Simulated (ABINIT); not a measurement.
# TaSe2 (P-3m1) in ABINIT: notebook

The runs below take TaSe2 through band structure, with WC, LDA, AM05.

All numbers are computed with ABINIT 10.8.3 (patched build); they aren't measurements. Logs are shortened: lines on timing, memory, paths and dates and some standing lists are left out, and cuts for length are marked. The log counts tension as positive stress, the text compression.

## (1) The structure

It takes space group P-3m1 (No. 164, trigonal). Conventional cell: a = 3.510 Å, b = 3.510 Å, c = 6.600 Å, α = 90.00°, β = 90.00°, γ = 120.00°. Ta (site symmetry -3m) is surrounded by 6 Se at 2.60 Å. Around Se (site symmetry 3m) lie 3 Ta at 2.60 Å.

The cell is a database's computed one.

## (2) Band structure, WC

File run.abi:

```
# Datasets: ground state, then fixed potential
ndtset 2

# Pseudopotentials
pp_dirpath "./"
pseudos "Ta.GGA_PBE-JTH.xml, Se.GGA_PBE-JTH.xml"

# Structure
acell 3.5098476785 3.5098476785 6.59959885 Angstrom
rprim
     1.0000000000     0.0000000000     0.0000000000
    -0.5000000000     0.8660254038     0.0000000000
     0.0000000000     0.0000000000     1.0000000000
ntypat 2
znucl 73 34
natom 3
typat 1 2 2
xred
     0.0000000000     0.0000000000     0.0000000000
     0.3333333333     0.6666666667     0.2466072700
     0.6666666667     0.3333333333     0.7533927300

# Plane-wave basis
ecut 15.0
pawecutdg 30.0

# Exchange and correlation
ixc 23

# Bands and occupations
occopt 3
tsmear 0.00183747

# SCF cycle
nstep 100

# Output
iomode 3
prtwf 0
prteig 0
prtebands 0
enunit 1
prtden1 1

# Dataset 1
kptopt1 1
ngkpt1 9 9 4
nshiftk1 1
shiftk1 0.0 0.0 0.0
nband1 17
tolvrs1 1.0e-9

# Dataset 2: bands along G-M-K-G-A-L-H-A
iscf2 -2
getden2 1
nband2 21
nbdbuf2 2
tolwfr2 1.0e-12
kptopt2 -7
ndivsm2 8
prteig2 1
prtvol2 -3
kptbounds2
     0.0000000000     0.0000000000     0.0000000000
     0.5000000000     0.0000000000     0.0000000000
     0.3333333333     0.3333333333     0.0000000000
     0.0000000000     0.0000000000     0.0000000000
     0.0000000000     0.0000000000     0.5000000000
     0.5000000000     0.0000000000     0.5000000000
     0.3333333333     0.3333333333     0.5000000000
     0.0000000000     0.0000000000     0.5000000000
```

Potentials or basis: JTH PAW PBE v2.0.

On the command line:

```console
abinit run.abi > log 2>&1
```

run.abo:

```text
.Version 10.8.3 of ABINIT
 DATASET    1 : space group P-3 m 1 (#164); Bravais hP (primitive hexag.)
================================================================================
 Values of the parameters that define the memory need for DATASET  1.
     intxc =       0    ionmov =       0      iscf =      17    lmnmax =      18
     lnmax =       6     mgfft =      45  mpssoang =       3    mqgrid =    3075
     natom =       3  nloc_mem =       2    nspden =       1   nspinor =       1
    nsppol =       1      nsym =      12    n1xccc =       1    ntypat =       2
    occopt =       3   xclevel =       2
       mpw =        1331          nfft =       25920          nkpt =          43
 PAW method is used; the additional fine FFT grid is defined by:
   mgfftf=        64    nfftf =     82944
================================================================================
================================================================================

 DATASET    2 : space group P-3 m 1 (#164); Bravais hP (primitive hexag.)
================================================================================
 Values of the parameters that define the memory need for DATASET  2.
     intxc =       0    ionmov =       0      iscf =      -2    lmnmax =      18
     lnmax =       6     mgfft =      45  mpssoang =       3    mqgrid =    3075
     natom =       3  nloc_mem =       2    nspden =       1   nspinor =       1
    nsppol =       1      nsym =      12    n1xccc =       1    ntypat =       2
    occopt =       3   xclevel =       2
       mpw =        1336          nfft =       25920          nkpt =         103
 PAW method is used; the additional fine FFT grid is defined by:
   mgfftf=        64    nfftf =     82944
================================================================================
================================================================================

--------------------------------------------------------------------------------
------------- Echo of variables that govern the present computation ------------
--------------------------------------------------------------------------------
 -outvars: echo values of preprocessed input variables --------
            acell      6.6326508560E+00  6.6326508560E+00  1.2471434367E+01 Bohr
              amu      1.80947900E+02  7.89600000E+01
             ecut      1.50000000E+01 Hartree
           enunit           1
           getden1          0
           getden2          1
             iscf1         17
             iscf2         -2
              ixc          23
           jdtset        1    2
           kptopt1          1
           kptopt2         -7
         kptrlatt        9    0    0      0    9    0      0    0    4
          kptrlen1     4.98857375E+01
          kptrlen2     3.00000000E+01
            natom           3
[... 1155 lines left out ...]

 ----iterations are completed or convergence reached----

 Mean square residual over all n,k,spin=   57.534E-14; max=  99.968E-14
 reduced coordinates (array xred) for    3 atoms
       0.000000000000      0.000000000000      0.000000000000
       0.333333333333      0.666666666667      0.246607270000
       0.666666666667      0.333333333333      0.753392730000

 cartesian coordinates (angstrom) at end:
    1      0.00000000000000     0.00000000000000     0.00000000000000
    2      0.00000000000000     2.02641150203297     1.62750905549364
    3      1.75492383925000     1.01320575101648     4.97208979450636
 length scales=  6.632650856018  6.632650856018 12.471434367356 bohr
              =  3.509847678500  3.509847678500  6.599598850000 angstroms
 Eigenvalues (   eV  ) for nkpt= 103  k points:
 kpt#   1, nband= 21, wtk=  1.00000, kpt=  0.0000  0.0000  0.0000 (reduced coord)
 -67.97522  -34.39896  -34.39896  -34.35681  -13.78205  -12.42555   -5.47561   -2.33463
  -2.33463   -0.41619    0.76997    0.76997    0.82395    1.03164    1.03164    4.76885
   4.76885    4.99089    6.01427   10.04559   10.04561
 kpt#   2, nband= 21, wtk=  1.00000, kpt=  0.0294  0.0000  0.0000 (reduced coord)
 -67.97519  -34.40055  -34.39940  -34.35651  -13.77091  -12.42315   -5.46055   -2.37042
  -2.32880   -0.39648    0.52271    0.62390    0.86028    1.16259    1.17658    4.69764
   4.76375    5.06507    6.12433    9.98362   10.08923
 kpt#   3, nband= 21, wtk=  1.00000, kpt=  0.0588  0.0000  0.0000 (reduced coord)
 -67.97504  -34.40499  -34.40043  -34.35573  -13.73768  -12.41601   -5.41560   -2.46916
  -2.31188   -0.34981    0.14124    0.39989    0.85549    1.32577    1.39680    4.53878
   4.75087    5.27590    6.39709    9.83341   10.21869
 kpt#   4, nband= 21, wtk=  1.00000, kpt=  0.0882  0.0000  0.0000 (reduced coord)
 -67.97482  -34.41220  -34.40215  -34.35459  -13.68296  -12.40433   -5.34148   -2.61125
  -2.28555   -0.36586   -0.23187    0.17563    0.83459    1.45349    1.61355    4.37387
   4.73664    5.58743    6.75059    9.65636   10.42469
 kpt#   5, nband= 21, wtk=  1.00000, kpt=  0.1176  0.0000  0.0000 (reduced coord)
[... 381 lines left out ...]
  -2.27321   -1.70489   -0.30923    0.06115    1.20827    1.50127    2.08651    4.45327
   4.88831    6.84064    7.17041    9.15273    9.52031
 kpt# 101, nband= 21, wtk=  1.00000, kpt=  0.0333  0.0333  0.5000 (reduced coord)
 -67.97505  -34.40474  -34.40020  -34.35602  -13.57713  -12.67456   -4.57424   -2.76085
  -2.29537   -1.89157    0.10123    0.31741    1.18527    1.32137    1.85558    4.70050
   4.95153    6.53387    6.98549    9.05364    9.78729
 kpt# 102, nband= 21, wtk=  1.00000, kpt=  0.0167  0.0167  0.5000 (reduced coord)
 -67.97510  -34.40000  -34.39904  -34.35674  -13.60893  -12.68454   -4.61380   -2.53754
  -2.31073   -2.09691    0.47058    0.54945    1.11471    1.13485    1.65904    4.90975
   4.98711    6.30299    6.86129    8.96930   10.03483
 kpt# 103, nband= 21, wtk=  1.00000, kpt=  0.0000  0.0000  0.5000 (reduced coord)
 -67.97525  -34.39885  -34.39885  -34.35728  -13.61961  -12.68791   -4.62711   -2.31618
  -2.31618   -2.31245    0.67825    0.67825    1.02115    1.02115    1.58037    4.99837
   4.99837    6.20973    6.81788    8.93590   10.14332

== END DATASET(S) ==============================================================
================================================================================

 -outvars: echo values of variables after computation  --------
            acell      6.6326508560E+00  6.6326508560E+00  1.2471434367E+01 Bohr
           etotal1    -7.8332527899E+01
            fcart1    -1.0825818240E-28 -5.6252601675E-28 -0.0000000000E+00
                       5.4129091201E-29  2.8126300838E-28  1.4278875308E-03
                       5.4129091201E-29  2.8126300838E-28 -1.4278875308E-03
            rprim      1.0000000000E+00  0.0000000000E+00  0.0000000000E+00
                      -5.0000000000E-01  8.6602540380E-01  0.0000000000E+00
                       0.0000000000E+00  0.0000000000E+00  1.0000000000E+00
           strten1     1.1084534478E-04  1.1084534422E-04  3.4980060466E-05
                       0.0000000000E+00  0.0000000000E+00  0.0000000000E+00
           xangst      0.0000000000E+00  0.0000000000E+00  0.0000000000E+00
                       9.1722697774E-17  2.0264115020E+00  1.6275090555E+00
                       1.7549238393E+00  1.0132057510E+00  4.9720897945E+00
             xred      0.0000000000E+00  0.0000000000E+00  0.0000000000E+00
                       3.3333333333E-01  6.6666666667E-01  2.4660727000E-01
                       6.6666666667E-01  3.3333333333E-01  7.5339273000E-01
 Calculation completed.
```

Wall time 79 s (1 thread of Arm Neoverse V2, shared host); peak memory 0.14 GiB.

Results:

| Item | Value |
| --- | --- |
| Free energy | -2131.5367 eV |
| Largest force | 0.073 eV/Å |
| Band gap on the k mesh | none (metal or under the smearing width) |
| Valence electrons inside the program's atomic spheres | Ta 10.48; Se 4.00 |

Forces on the atoms (eV/Å):
```
Ta   0.000  0.000  0.000
Se   0.000  0.000  0.073
Se   0.000  0.000 -0.073
```

Levels at the corners of the path, in eV from the Fermi level:
| point | band 8 | band 9 | band 10 | band 11 | band 12 | band 13 | band 14 | band 15 | band 16 | band 17 |
| --- | --- | --- | --- | --- | --- | --- | --- | --- | --- | --- |
| Γ | -3.21 | -3.21 | -1.30 | -0.11 | -0.11 | -0.06 | 0.15 | 0.15 | 3.89 | 3.89 |
| M | -4.46 | -3.97 | -3.29 | -3.03 | -1.64 | -0.87 | 2.09 | 2.57 | 3.63 | 4.56 |
| K | -4.84 | -4.84 | -3.38 | -3.38 | -3.08 | 1.22 | 1.78 | 1.78 | 3.57 | 3.57 |
| Γ | -3.21 | -3.21 | -1.30 | -0.11 | -0.11 | -0.06 | 0.15 | 0.15 | 3.89 | 3.89 |
| A | -3.20 | -3.20 | -3.19 | -0.20 | -0.20 | 0.14 | 0.14 | 0.70 | 4.12 | 4.12 |
| L | -4.85 | -3.94 | -3.37 | -2.15 | -1.45 | -1.16 | 2.09 | 2.57 | 4.11 | 4.12 |
| H | -4.90 | -4.90 | -3.47 | -3.21 | -3.21 | 1.25 | 1.25 | 1.25 | 4.46 | 4.46 |
| A | -3.20 | -3.20 | -3.19 | -0.20 | -0.20 | 0.14 | 0.14 | 0.70 | 4.12 | 4.12 |

Caveat: the PAW data sets were made with another functional, which shifts forces and pressure a little; spin-orbit coupling is left out, which moves the levels of the heavy elements.

## (3) Band structure, LDA

run.abi, as its differences from that of step 2:

```diff
@@ -5,10 +5,10 @@
 pp_dirpath "./"
-pseudos "Ta.GGA_PBE-JTH.xml, Se.GGA_PBE-JTH.xml"
+pseudos "Ta.LDA_PW-JTH.xml, Se.LDA_PW-JTH.xml"
 
 # Structure
-acell 3.5098476785 3.5098476785 6.59959885 Angstrom
+acell 3*1.0
 rprim
-     1.0000000000     0.0000000000     0.0000000000
-    -0.5000000000     0.8660254038     0.0000000000
-     0.0000000000     0.0000000000     1.0000000000
+     6.6326508515     0.0000000000     0.0000000000
+    -3.3163254259     5.7440441319     0.0000000000
+     0.0000000000     0.0000000000    12.4714343589
 ntypat 2
@@ -27,3 +27,3 @@
 # Exchange and correlation
-ixc 23
+ixc 7
 
@@ -31,3 +31,3 @@
 occopt 3
-tsmear 0.00183747
+tsmear 0.05 eV
 
@@ -59,3 +59,3 @@
 kptopt2 -7
-ndivsm2 8
+ndivsm2 5
 prteig2 1
```

Potentials or basis: JTH PAW LDA v2.0.

On the command line:

```console
abinit run.abi > log 2>&1
```

It took 55 s on 1 thread of Arm Neoverse V2, shared host; peak memory 0.11 GiB.

It converged, with:

- Free energy: -2140.9846 eV
- Largest force: 0.213 eV/Å
- Band gap on the k mesh: none (metal or under the smearing width)
- Valence electrons inside the program's atomic spheres: Ta 10.49; Se 4.01

Forces in eV/Å, atoms in the order of the input:
```
Ta   0.000  0.000  0.000
Se   0.000  0.000 -0.213
Se   0.000  0.000  0.213
```

Levels at the corners of the path, in eV from the Fermi level:
| point | band 9 | band 10 | band 11 | band 12 | band 13 | band 14 | band 15 | band 16 |
| --- | --- | --- | --- | --- | --- | --- | --- | --- |
| Γ | -3.20 | -1.26 | -0.09 | -0.09 | -0.07 | 0.14 | 0.14 | 3.88 |
| M | -3.94 | -3.27 | -2.99 | -1.61 | -0.86 | 2.05 | 2.54 | 3.60 |
| K | -4.81 | -3.35 | -3.35 | -3.04 | 1.21 | 1.76 | 1.76 | 3.54 |
| Γ | -3.20 | -1.26 | -0.09 | -0.09 | -0.07 | 0.14 | 0.14 | 3.88 |
| A | -3.18 | -3.18 | -0.18 | -0.18 | 0.13 | 0.13 | 0.70 | 4.11 |
| L | -3.92 | -3.35 | -2.11 | -1.42 | -1.16 | 2.05 | 2.53 | 4.10 |
| H | -4.86 | -3.44 | -3.18 | -3.18 | 1.23 | 1.23 | 1.23 | 4.45 |
| A | -3.18 | -3.18 | -0.18 | -0.18 | 0.13 | 0.13 | 0.70 | 4.11 |

Caveat: spin-orbit coupling is left out, which moves the levels of the heavy elements.

## (4) Band structure, AM05

run.abi, as its differences from that of step 3:

```diff
@@ -5,10 +5,10 @@
 pp_dirpath "./"
-pseudos "Ta.LDA_PW-JTH.xml, Se.LDA_PW-JTH.xml"
+pseudos "Ta.GGA_PBE-JTH.xml, Se.GGA_PBE-JTH.xml"
 
 # Structure
-acell 3*1.0
+acell 6.6326508515 6.6326508516 12.4714343589
 rprim
-     6.6326508515     0.0000000000     0.0000000000
-    -3.3163254259     5.7440441319     0.0000000000
-     0.0000000000     0.0000000000    12.4714343589
+     1.0000000000     0.0000000000     0.0000000000
+    -0.5000000000     0.8660254038     0.0000000000
+     0.0000000000     0.0000000000     1.0000000000
 ntypat 2
@@ -27,3 +27,3 @@
 # Exchange and correlation
-ixc 7
+ixc -120135
 
@@ -43,2 +43,5 @@
 prtden1 1
+prtvha1 1
+prtvclmb1 1
+prtpot1 1
 
@@ -61,3 +64,2 @@
 prteig2 1
-prtvol2 -3
 kptbounds2
```

Potentials or basis: JTH PAW PBE v2.0.

On the command line:

```console
abinit run.abi > log 2>&1
```

It took 66 s on 1 thread of Arm Neoverse V2, shared host; peak memory 0.15 GiB.

The run converged. Its results:

```yaml
Free_energy: -2129.2687 eV
Largest_force: 0.072 eV/Å
Band_gap_on_the_k_mesh: none (metal or under the smearing width)
Valence_electrons_inside_the_program's_atomic_spheres: Ta 10.47; Se 4.00
```

Forces in eV/Å, atoms in the order of the input:
```
Ta   0.000  0.000  0.000
Se   0.000  0.000 -0.072
Se   0.000  0.000  0.072
```

Levels at the corners of the path, in eV from the Fermi level:
| point | band 9 | band 10 | band 11 | band 12 | band 13 | band 14 | band 15 | band 16 |
| --- | --- | --- | --- | --- | --- | --- | --- | --- |
| Γ | -3.21 | -1.30 | -0.11 | -0.11 | -0.05 | 0.16 | 0.16 | 3.89 |
| M | -3.97 | -3.29 | -3.03 | -1.65 | -0.88 | 2.11 | 2.59 | 3.70 |
| K | -4.85 | -3.39 | -3.39 | -3.09 | 1.23 | 1.79 | 1.79 | 3.61 |
| Γ | -3.21 | -1.30 | -0.11 | -0.11 | -0.05 | 0.16 | 0.16 | 3.89 |
| A | -3.19 | -3.15 | -0.20 | -0.20 | 0.15 | 0.15 | 0.69 | 4.12 |
| L | -3.95 | -3.37 | -2.17 | -1.46 | -1.17 | 2.11 | 2.59 | 4.12 |
| H | -4.91 | -3.47 | -3.22 | -3.22 | 1.26 | 1.26 | 1.26 | 4.48 |
| A | -3.19 | -3.15 | -0.20 | -0.20 | 0.15 | 0.15 | 0.69 | 4.12 |

Caveat: the PAW data sets were made with another functional, which shifts forces and pressure a little; spin-orbit coupling is left out, which moves the levels of the heavy elements.

## (5) The runs side by side

```tsv
level	potentials or basis	gap on the mesh (eV)	largest force (eV/Å)
WC	JTH PAW PBE v2.0	none	0.07
LDA	JTH PAW LDA v2.0	none	0.21
AM05	JTH PAW PBE v2.0	none	0.07
```

Alike in all rows: task band structure; no spin polarisation; cell as given; k mesh 9 × 9 × 4; cutoff (eV) 408; smearing fermi-dirac 0.05 eV.

Caveats: spin-orbit coupling is left out, which moves the levels of the heavy elements; the PAW data sets were made with another functional, which shifts forces and pressure a little (some runs).

Total energies depend on the potentials used, so only differences within one code and one set of settings carry meaning.
